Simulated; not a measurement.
# ZrPbO3 (Pm-3m): relaxation of cell and atoms with PBEsol

Aim: the relaxation of cell and atoms of ZrPbO3 with PBEsol.

Program: an electronic-structure code. These are calculated values, not measurements. Logs are shortened: lines on timing, memory, paths and dates and some standing lists are left out, and cuts for length are marked.

## Step 1: The crystal as given

It takes space group Pm-3m (No. 221, cubic). Conventional cell: a = 4.209 Å, b = 4.209 Å, c = 4.209 Å, α = 90.00°, β = 90.00°, γ = 90.00°. Pb (site symmetry m-3m) has 12 O at 2.98 Å as nearest neighbours. Around Zr (site symmetry m-3m) lie 6 O at 2.10 Å. O (site symmetry 4/mmm) has 2 Zr at 2.10 Å as nearest neighbours.

The cell is a database's computed one.

## Step 2: Relaxation of cell and atoms, PBEsol

The input, input.yaml:

```yaml
crystal:
  lattice:
    - [4.208933, 0.0, 0.0]
    - [0.0, 4.208933, 0.0]
    - [0.0, 0.0, 4.208933]
  atoms:
    - { symbol: Pb, position: [0.5, 0.5, 0.5] }
    - { symbol: Zr, position: [0.0, 0.0, 0.0] }
    - { symbol: O, position: [0.0, 0.5, 0.0] }
    - { symbol: O, position: [0.0, 0.0, 0.5] }
    - { symbol: O, position: [0.5, 0.0, 0.0] }
hamiltonian:
  xc: pbesol
  pseudopotentials: { kind: paw }
kpoints:
  mp_grid: { grid: [6, 6, 6] }
scf:
  occupations: { method: fermi_dirac, width: 0.05 }
output:
  forces: true
  stress: true
  eigenvalues: true
relax:
  f_tol: 0.01
  max_steps: 40
  cell: { stress_tol: 0.05 }
```

Potentials or basis: built-in PAW.

On the command line:

```sh
> dft run input.yaml --threads 2 --pin off --max-ram 5632MiB --backend cpu --events-out ev --progress --plain --runs-dir out
```

Log:

```text
Warning: RAYON_NUM_THREADS=2 ignored (pool sized by the plan → 2); use --threads N
Engine: dft, aarch64-unknown-linux-gnu
Pseudopotentials: kind: paw
Pseudopotential: Pb, paw, valence charge 14, recommended cutoff 420 eV (normal), Pb.paw
Pseudopotential: Zr, paw, valence charge 12, recommended cutoff 420 eV (normal), Zr.paw
Pseudopotential: O, paw, valence charge 6, recommended cutoff 420 eV (normal), O.paw
Functional definition: PBEsol
  exchange = pbesol_x
  correlation = pbesol_c
Crystal: 5 atoms, lattice volume = 74.562 Å³
Basis set: ecut = 420 eV, 1419 PW (Γ), exchange–correlation on 60×60×60 points (8 copies of the dense FFT grid, shifted against one another)
Bands: 27, of which v1, the nominal top of the filled ones, is band 22 counted from 1 (21 counted from 0)
Symmetry: 48 space group operations
Space group: Pm-3m (ITA 221), of the structure as read, at distance tolerance 4.2e-5 Å
k-points: 20 of 216
Non-local potential: Pb, projectors of the file, l = 0: 2, l = 1: 2, l = 2: 2, l = 3: 2
Non-local potential: Zr, projectors of the file, l = 0: 3, l = 1: 2, l = 2: 2, l = 3: 2
Non-local potential: O, projectors of the file, l = 0: 2, l = 1: 2, l = 2: 1
PAW form: soft (Blöchl's): semilocal exchange-correlation on the pseudo side does not see the compensation charge
PAW frozen core: Pb, regenerated for the run's functional, and the local potential with it (the file was generated under x = pbe(κ = 0.804, μ = 0.2195149727645171), c = pbe(β = 0.06672455060314922))
PAW frozen core: Zr, regenerated for the run's functional, and the local potential with it (the file was generated under x = pbe(κ = 0.804, μ = 0.2195149727645171), c = pbe(β = 0.06672455060314922))
PAW frozen core: O, regenerated for the run's functional, and the local potential with it (the file was generated under x = pbe(κ = 0.804, μ = 0.2195149727645171), c = pbe(β = 0.06672455060314922))
PAW one-centre angular grid: Pb, 590 points (default); XC on 64 Gauss nodes
PAW one-centre angular grid: Zr, 590 points (default); XC on 64 Gauss nodes
PAW one-centre angular grid: O, 110 points (default); XC on 64 Gauss nodes
Initial density: superposition of atomic densities (neutral atoms: chi_scale 0, normalization atom), corrected by the library's trained network
Initial wavefunctions: pseudopotential atomic-orbital guess
Functional: x = pbesol(κ = 0.804, μ = 0.12345679012345678), c = pbesol(β = 0.046)
SCF iter   1: F=—  HF=-17570.768742 eV  |F-HF|=—  |Δ(HF+E_count)|=         —  Δρ=1.68e-2  dr2=1.87e-1  ethr=1.77e-3  ⟨swp⟩=6.3  Hψ=2580  notcnv=0
preconditioner: auto → Resta (q_TF=auto, 2.499 Å⁻¹)  ε∞=4.3  [insulator: Δε(μ)=1.988 eV  Ē_g=15.410 eV  σ=0.050 eV  W_gap=1.00  n_scr=18 (ndim 8)  ℏωp=27.9 eV  f_vac=0.000  D(μ)=0.00/eV (n_scr^D=0)  ε∞_Penn≈4.3]
SCF iter   2: F=—  HF=-17570.729543 eV  |F-HF|=—  |Δ(HF+E_count)|=   3.92e-2  Δρ=4.03e-3  dr2=1.36e-2  ethr=4.25e-4  ⟨swp⟩=2.5  Hψ=925  notcnv=0  defer=16
SCF iter   3: F=—  HF=-17570.726804 eV  |F-HF|=—  |Δ(HF+E_count)|=   2.74e-3  Δρ=9.77e-4  dr2=4.82e-4  ethr=3.10e-5  ⟨swp⟩=2.0  Hψ=690  notcnv=0  defer=19
SCF iter   4: F=—  HF=-17570.726745 eV  |F-HF|=—  |Δ(HF+E_count)|=   5.90e-5  Δρ=7.93e-5  dr2=2.25e-6  ethr=1.10e-6  ⟨swp⟩=2.5  Hψ=827  notcnv=0  defer=19
SCF iter   5: F=—  HF=-17570.726758 eV  |F-HF|=—  |Δ(HF+E_count)|=   1.29e-5  Δρ=1.70e-5  dr2=1.84e-7  ethr=5.12e-9  ⟨swp⟩=2.0  Hψ=951  notcnv=0  defer=19
SCF iter   6: F=-17570.726758 eV  HF=-17570.726758 eV  |F-HF|=1.36e-9  |Δ(HF+E_count)|=   4.64e-8  Δρ=3.12e-6  dr2=5.48e-9  ethr=2.27e-10  ⟨swp⟩=8.8  Hψ=2218  notcnv=0
SCF 1 converged in 6 iterations: F = -17570.726758 eV  dr2 = 5.48e-9
relax step   1: F+E_penalty+E_count = -17570.72675789 eV  Δ(F+E_penalty+E_count) = +0.000e0 eV  max|allowed force component| = 1.583e-28 eV/Å  Δτ_max = 0.0000 Å  P = -7.408 GPa  Ω = 74.562 Å³  (6 SCF iters, dr2 threshold 1.00e-7 eV, accepted)
Crystal: 5 atoms, lattice volume = 69.390 Å³
Basis set: ecut = 420 eV, 1357 PW (Γ), exchange–correlation on 60×60×60 points (8 copies of the dense FFT grid, shifted against one another)
Initial density: handed on by an earlier stage of this run
[... 58 lines left out ...]
SCF iter   5: F=-17570.812962 eV  HF=-17570.812962 eV  |F-HF|=7.28e-11  |Δ(HF+E_count)|=  1.96e-10  Δρ=7.16e-7  dr2=3.54e-10  ethr=2.56e-11  ⟨swp⟩=2.4  Hψ=902  notcnv=0
SCF iter   6: F=-17570.812962 eV  HF=-17570.812962 eV  |F-HF|=0.00e0  |Δ(HF+E_count)|=  1.24e-10  Δρ=1.18e-7  dr2=7.92e-12  ethr=1.00e-12  ⟨swp⟩=1.2  Hψ=1400  notcnv=0
SCF 6 converged in 6 iterations: F = -17570.812962 eV  dr2 = 7.92e-12
relax step   6: F+E_penalty+E_count = -17570.81296176 eV  Δ(F+E_penalty+E_count) = -4.232e-4 eV  max|allowed force component| = 3.583e-30 eV/Å  Δτ_max = 0.0000 Å  P = +0.000 GPa  Ω = 71.024 Å³  energy of the carried Pulay correction = +3.482e-4 eV  (6 SCF iters, dr2 threshold 1.45e-7 eV, accepted)
iter 1 solved again at ethr=1.22e-8 eV; its pass at ethr=3.10e-3 eV (dr2=5.36e-6 eV) is discarded
SCF iter   1: F=—  HF=-17570.812553 eV  |F-HF|=—  |Δ(HF+E_count)|=         —  Δρ=1.56e-5  dr2=2.78e-8  ethr=1.22e-8  ⟨swp⟩=3.5  Hψ=4220  notcnv=0
preconditioner: auto → Resta (q_TF=auto, 2.519 Å⁻¹)  ε∞=4.3  [insulator: Δε(μ)=2.336 eV  Ē_g=15.699 eV  σ=0.050 eV  W_gap=1.00  n_scr=18 (ndim 8)  ℏωp=28.6 eV  f_vac=0.000  D(μ)=0.00/eV (n_scr^D=0)  ε∞_Penn≈4.3]
SCF iter   2: F=—  HF=-17570.812556 eV  |F-HF|=—  |Δ(HF+E_count)|=   2.57e-6  Δρ=6.40e-6  dr2=4.63e-9  ethr=6.32e-11  ⟨swp⟩=3.1  Hψ=1134  notcnv=0
SCF iter   3: F=—  HF=-17570.812556 eV  |F-HF|=—  |Δ(HF+E_count)|=   3.87e-9  Δρ=2.88e-6  dr2=1.19e-9  ethr=1.05e-11  ⟨swp⟩=2.0  Hψ=960  notcnv=0
iter 4 did not close the SCF: its close was put off for the readings that it lacked (scf_convergence_deferred on its scf_iter line)
SCF iter   4: F=-17570.812556 eV  HF=-17570.812556 eV  |F-HF|=7.28e-12  |Δ(HF+E_count)|=   1.07e-9  Δρ=4.00e-7  dr2=2.39e-11  ethr=2.70e-12  ⟨swp⟩=2.2  Hψ=742  notcnv=0
iter 5 did not close the SCF: its close was put off for the readings that it lacked (scf_convergence_deferred on its scf_iter line)
SCF iter   5: F=-17570.812556 eV  HF=-17570.812556 eV  |F-HF|=3.64e-12  |Δ(HF+E_count)|=  1.09e-11  Δρ=1.49e-7  dr2=3.36e-12  ethr=1.00e-12  ⟨swp⟩=1.0  Hψ=540  notcnv=0
iter 6 did not close the SCF: its close was put off for the readings that it lacked (scf_convergence_deferred on its scf_iter line)
SCF iter   6: F=-17570.812556 eV  HF=-17570.812556 eV  |F-HF|=3.64e-12  |Δ(HF+E_count)|=  3.64e-12  Δρ=4.77e-8  dr2=3.15e-13  ethr=1.00e-12  ⟨swp⟩=1.0  Hψ=540  notcnv=0
iter 7 did not close the SCF: its close was put off for the readings that it lacked (scf_convergence_deferred on its scf_iter line)
SCF iter   7: F=-17570.812556 eV  HF=-17570.812556 eV  |F-HF|=0.00e0  |Δ(HF+E_count)|=  7.28e-12  Δρ=1.54e-8  dr2=4.20e-14  ethr=1.00e-12  ⟨swp⟩=1.0  Hψ=540  notcnv=0
SCF iter   8: F=-17570.812556 eV  HF=-17570.812556 eV  |F-HF|=0.00e0  |Δ(HF+E_count)|=  3.64e-12  Δρ=5.94e-9  dr2=4.82e-15  ethr=1.00e-12  ⟨swp⟩=1.4  Hψ=1170  notcnv=0
SCF 7 converged in 8 iterations: F = -17570.812556 eV  dr2 = 4.82e-15
relax step   7: F+E_penalty+E_count = -17570.81255606 eV  Δ(F+E_penalty+E_count) = +4.057e-4 eV  max|allowed force component| = 1.073e-29 eV/Å  Δτ_max = 0.0000 Å  P = -0.005 GPa  Ω = 71.024 Å³  stress off target by 4.67e-3 GPa  SCF on the basis re-selected at this cell (its energy is not comparable with the rows above)  (8 SCF iters)
basis re-selected at this cell: Δ(F+E_penalty+E_count) = +4.057e-4 eV, ΔP = -0.005 GPa vs the last step (what re-selecting the basis moved, of the pressure what is left beyond the Pulay correction that the steps carried, after the strain that the cell walked since its last selection, with what the two solves' SCF thresholds leave and, on support functions, any second-order correction that the steps lacked; it is no measure of the basis error at this ecutwfc). This SCF's stress stands 4.67e-3 GPa from its target on what of the cell is left free (relax.cell.stress_tol is 5.00e-2 GPa) and its largest allowed force component is 1.07e-29 eV/Å (relax.f_tol is 1.00e-2 eV/Å): within both
SCF converged after 8 iterations
Free energy (F): -17570.812556 eV
Harris-Foulkes:  -17570.812556 eV  (|F-HF|=0.00e0)
Internal energy: -17570.812556 eV  (E = F + TS)
E sigma→0 (E₀):  -17570.812556 eV
Fermi energy:    10.821705 eV
--- Per-component energies (eV) ---
  E_band       = -120.735100
  E_kinetic    = 1145.802151
  E_local      = -2488.076529  (includes V_loc(G=0)·N_el)
  E_nonlocal   = 573.905486
  E_hartree    = 884.739941
  E_xc         = -600.740876
  E_vxc        = -606.750864  (∫ρ·V_xc dr)
  E_paw        = -13607.224403  (= ΣΔE_a)
  E_vpaw       = -515.102735  (= ΣTr[D̂ρ^β])
  E_aug_tail   = 0.007509  (compensation charges beyond the density's cutoff)
  E_ewald      = -3479.559537
  E_core_change = 0.333701  (= ΣΔE_core)
  E_smearing   = -0.000000  (= −TS)
  E_closure    = -0.000000  (closes the sum)
  Σ components = -17570.812556   (vs F -17570.812556, Δ=0.00e0)
--- Forces (eV/Å), atoms counted from 1 ---
  atom   1  Pb     0.00000000     0.00000000    -0.00000000
  atom   2  Zr     0.00000000    -0.00000000     0.00000000
  atom   3  O      0.00000000     0.00000000     0.00000000
  atom   4  O     -0.00000000    -0.00000000     0.00000000
  atom   5  O     -0.00000000    -0.00000000     0.00000000
  max |Σ_I F_I| component: 1.20e-29 eV/Å
--- Stress (GPa, compression-positive) ---
       -0.004675       0.000000      -0.000000
        0.000000      -0.004675       0.000000
       -0.000000       0.000000      -0.004675
  P = ⅓ Tr σ = -0.0047 GPa (-0.047 kbar)
--- Band table (eV; the first three rows and the last of 20) ---
  k-point 0: bands = ["-37.1237", "-15.3702", "-15.3702", "-15.3702", "-7.1273", "-6.7117", "-6.7117", "-6.0265", "-6.0265", "-6.0265", "-5.8623", "-5.8623", "3.4104", "7.0558", "7.0558", "7.0558", "8.5740", "8.5740", "8.5740", "9.2222", "9.2222", "9.2222", "13.3030", "13.3030", "13.3030", "16.0947", "16.0947"]
  k-point 1: bands = ["-37.1228", "-15.4487", "-15.3684", "-15.3684", "-7.0160", "-6.6713", "-6.5505", "-6.0315", "-6.0315", "-6.0259", "-5.9053", "-5.8194", "3.1642", "7.0769", "7.0769", "7.2115", "8.3949", "8.3949", "8.5090", "8.6151", "9.1810", "9.1810", "13.3142", "13.8249", "13.8249", "14.7800", "15.9593"]
  k-point 2: bands = ["-37.1209", "-15.5975", "-15.3647", "-15.3647", "-6.8839", "-6.5722", "-6.2338", "-6.0415", "-6.0415", "-6.0249", "-6.0095", "-5.6023", "2.7591", "6.3529", "7.0713", "7.0713", "8.1301", "8.1301", "8.3856", "8.9393", "9.1693", "9.1693", "12.9457", "13.3369", "14.5960", "14.5960", "15.9634"]
  k-point 19: bands = ["-37.1123", "-15.6484", "-15.6484", "-15.6484", "-6.2698", "-6.2698", "-6.2698", "-5.9951", "-5.9951", "-5.1615", "-5.1615", "-5.1615", "3.6736", "4.9809", "4.9809", "4.9809", "5.6910", "5.6910", "6.0660", "9.5848", "9.5848", "9.5848", "15.2960", "15.2960", "15.2960", "16.8935", "16.8935"]
--- Relaxed structure (5 steps of the walk, 5 accepted, 2 SCFs on fresh bases) ---
  F+E_penalty+E_count = -17570.81255606 eV   max|allowed force component| = 1.073e-29 eV/Å   (the final SCF, on the basis selected at the relaxed cell)
  cell:  # Å, volume = 71.0241 Å³
    - [4.141287074372244, -3.771612807758336e-34, 0.0]
    - [1.364200377274292e-34, 4.141287074372244, -4.012354050806741e-36]
    - [0.0, 0.0, 4.141287074372244]
  atoms:
    - { symbol: Pb, position: [0.5, 0.5, 0.5] }
    - { symbol: Zr, position: [-1.9065896515459488e-35, -2.1925780992155788e-36, 1.8112601689942837e-36] }
    - { symbol: O, position: [-1.1439537908970086e-35, 0.5, -2.0019191341064918e-36] }
    - { symbol: O, position: [3.813179302985636e-36, 2.573896029480918e-36, 0.5] }
    - { symbol: O, position: [0.5, -3.622520337834591e-36, -5.7197689548228334e-37] }
```

Run time: 8.8 s. Hardware: 2 threads of Arm Neoverse V2, shared host; peak memory 0.39 GiB.

What came out:

| Property | Result |
| --- | --- |
| Free energy | -17570.8126 eV |
| Relaxed volume | 14.20 Å³/atom |
| Relaxed cell | a = 4.141 Å, b = 4.141 Å, c = 4.141 Å, α = 90.00°, β = 90.00°, γ = 90.00° |
| Space group after relaxing (to 0.05 Å) | Pm-3m (No. 221) |
| Energy gained by relaxing | 17.2 meV/atom |
| Ionic steps | 7 |
| Pressure after relaxing | 0.0 GPa |
| Band gap on the k mesh | 2.34 eV, indirect (least direct gap 2.36 eV) |

The path:
| step | energy change (eV) | largest force (eV/Å) | volume (Å³) |
| --- | --- | --- | --- |
| 1 | 0.0000 | 0.0000 | 74.56 |
| 2 | -0.0773 | 0.0000 | 69.39 |
| 3 | -0.0941 | 0.0000 | 71.25 |
| 4 | -0.0947 | 0.0000 | 71.12 |
| 5 | -0.0858 | 0.0000 | 71.12 |
| 6 | -0.0862 | 0.0000 | 71.02 |
| 7 | -0.0858 | 0.0000 | 71.02 |

Final structure:
```xyz
5
Lattice="4.1413 0.0000 0.0000 0.0000 4.1413 0.0000 0.0000 0.0000 4.1413" Properties=species:S:1:pos:R:3 pbc="T T T"
Pb    2.0706    2.0706    2.0706
Zr    0.0000    0.0000    0.0000
O     0.0000    2.0706    0.0000
O     0.0000    0.0000    2.0706
O     2.0706    0.0000    0.0000
```

Levels at points of the mesh, in eV from the valence-band top:
| k point | band 19 | band 20 | band 21 | band 22 | band 23 | band 24 | band 25 | band 26 |
| --- | --- | --- | --- | --- | --- | --- | --- | --- |
| (0.00, 0.00, 0.00) | -1.04 | -0.39 | -0.39 | -0.39 | 3.69 | 3.69 | 3.69 | 6.48 |
| (0.00, 0.00, -0.50) | -1.28 | -0.43 | -0.43 | -0.02 | 2.34 | 3.74 | 5.10 | 5.10 |
| (0.00, -0.50, -0.50) | -2.11 | -1.59 | -0.76 | 0.00 | 4.31 | 4.44 | 4.44 | 5.94 |
| (-0.50, -0.50, -0.50) | -3.54 | -0.03 | -0.03 | -0.03 | 5.69 | 5.69 | 5.69 | 7.28 |

Caveat: the plane-wave basis is chosen anew once the cell has moved, so the energies of steps on either side of that aren't comparable; the pressure holds a Pulay correction of +0.6 GPa for the finite cutoff; spin-orbit coupling is left out, which as a rule narrows the gap of such compounds by several tenths of an eV; the PAW data sets come from PBE, with cores solved anew for the run's functional, which leaves a small shift of forces and pressure. A k mesh can miss the band edges.
